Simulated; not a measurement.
# Ag$_{3}$Au: what symmetry allows forces and stress to be

```xyz
4
Lattice="-2.1128 2.1128 4.3265 2.1128 -2.1128 4.3265 2.1128 2.1128 -4.3265" Properties=species:S:1:pos:R:3 pbc="T T T"
Ag    0.0000    2.1128    2.0577
Ag    2.1128    0.0000    2.0577
Ag    0.0000    0.0000    4.4281
Au    0.0000    0.0000    0.1095
```

All numbers below come from an electronic-structure code, DFT PBE, scalar-relativistic, plane waves, PAW.

Cutoff 420 eV; k points 12×12×12 on the computed 4-atom cell (Γ-centred); Gaussian smearing, width 0.10 eV; no spin polarisation.

This distorted cell has space group I4mm, with 8 operations.

**Question.** Without a calculation: in which directions can each atom feel a force?

**Answer.** A force must be left unchanged by every operation that keeps its atom in place, so it lies in the space that those operations leave fixed. Atoms that the group maps onto each other feel forces of one size.
```tsv
atom	site symmetry	operations at the site	equivalent to atom	allowed force (Cartesian)
Ag1	2mm.	4	1	along (0.00, 0.00, 1.00)
Ag2	2mm.	4	1	along (0.00, 0.00, 1.00)
Ag3	4mm	8	3	along (0.00, 0.00, 1.00)
Au4	4mm	8	4	along (0.00, 0.00, 1.00)
```

That leaves 3 independent force components of 12, tied by 1 condition that the forces sum to zero, so 2 remain. A relaxation in this cell that keeps the symmetry moves the atoms in these directions alone.

**Question.** And the stress tensor?

**Answer.** It must be invariant under the point group, which leaves 2 independent components: yz, xz, xy vanish; xx = yy.

**Question.** Do the computed values obey this?

**Answer.** Yes. Forces (eV/Å):
```
Ag1  0.000  0.000  0.682
Ag2  0.000  0.000  0.682
Ag3  0.000  0.000 -0.659
Au4  0.000  0.000 -0.705
```

Stress (GPa, compression positive, xx yy zz yz xz xy): -4.38 -4.38 -4.77 0.00 0.00 0.00. The program imposes the same operations on density, forces and stress, so this confirms the analysis and is no independent test of the calculation.

Spin–orbit coupling is left out, which can shift energies with elements as heavy as these.

Cost: the PBE single point behind this (4 atoms in its input) took 59 s (wall time) on one thread (processor not recorded). The program was a development build.
